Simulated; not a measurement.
Input and command of a calculation (plane waves; scalar-relativistic PAW potentials unless the input names others):

```yaml
crystal:
  lattice:
    - [11.3, 0.0, 0.0]
    - [0.0, 12.6, 0.0]
    - [0.0, 0.0, 4.1776617469]
  atoms:
    - { symbol: Ta, position: [0.6069153311, 0.5, 0.0] }
    - { symbol: Ta, position: [0.3930846689, 0.5, 0.5] }
    - { symbol: Ta, position: [0.4195756305, 0.6318368601, 0.0] }
    - { symbol: Ta, position: [0.4195756305, 0.3681631399, 0.0] }
    - { symbol: Ta, position: [0.5804243695, 0.6318368601, 0.5] }
    - { symbol: Ta, position: [0.5804243695, 0.3681631399, 0.5] }
basis:
  ecutwfc: 420
kpoints:
  mp_grid: { grid: [1, 1, 12] }
hamiltonian:
  xc: pbe
scf:
  occupations: { method: gaussian, width: 0.05 }
  max_iter: 3
output:
  forces: true
  eigenvalues: true
  stress: true
```

```bash
dft run input.yaml --threads 4 --pin off --max-ram 11264MiB --backend cpu --events-out ev --progress --plain --runs-dir out
```

Abridged log:
```
Pseudopotentials: kind: paw
Pseudopotential: Ta, paw, valence charge 13, recommended cutoff 420 eV (normal)
Functional definition: PBE
Crystal: 6 atoms, lattice volume = 594.815 Å³
Basis set: ecut = 420 eV, 11599 PW (Γ), exchange–correlation on 160×180×60 points (8 copies of the dense FFT grid, shifted against one another)
Bands: 47, of which v1, the nominal top of the filled ones, is band 39 counted from 1 (38 counted from 0)
Symmetry: 8 space group operations
Space group: Pmma (ITA 51), of the structure as read, at distance tolerance 8.4e-5 Å
k-points: 7 of 12
Initial density: superposition of atomic densities (neutral atoms: chi_scale 0, normalization atom), corrected by the library's trained network
Initial wavefunctions: pseudopotential atomic-orbital guess
Functional: x = pbe(κ = 0.804, μ = 0.21951497), c = pbe(β = 0.06672455)
SCF iter   1: F=—  HF=-59580.959845 eV  |F-HF|=—  |Δ(HF+E_count)|=         —  Δρ=6.40e-3  dr2=6.52e-1  ethr=1.77e-3  ⟨swp⟩=9.4  Hψ=3848  notcnv=0
SCF iter   2: F=—  HF=-59580.848532 eV  |F-HF|=—  |Δ(HF+E_count)|=   1.11e-1  Δρ=2.41e-3  dr2=5.54e-2  ethr=8.36e-4  ⟨swp⟩=9.6  Hψ=2683  notcnv=0
SCF iter   3: F=—  HF=-59580.850889 eV  |F-HF|=—  |Δ(HF+E_count)|=   2.36e-3  Δρ=1.13e-3  dr2=4.15e-2  ethr=7.10e-5  ⟨swp⟩=9.6  Hψ=2461  notcnv=0
```

Question: What should be changed?

Answer: The fault is too few SCF iterations (scf.max_iter: not typed → 3, the first being the value of the sound run). Setting it back cures it. The log, from which this was withheld above, says: «Error: did not converge after 3 iterations: dr2 = 4.15e-2 (threshold 1.00e-7), under the density mixer `msr1`, which `scf.mixing.algorithm: auto` chose by the deck's other keys (type `scf.mixing.algorithm: msr1` to keep it); raise `scf.max_iter`, which need not help a stalled SCF, or adjust the mixing (`scf.mixing`) or, under a smearing, its width (`scf.occupations.width` …» The run stopped without converging. A reference run on usual settings, whose relaxation ended at this geometry, converged, and the end of its own relaxation has pressure 0.02 GPa (averaged over a cell that holds vacuum), largest force 0.001 eV/Å, no gap on the mesh.

Time: 7.9 s on 4 threads of Intel(R) Xeon(R) Processor @ 2.50GHz (Skylake/Cascade Lake) (shared host), peak memory 1 GiB.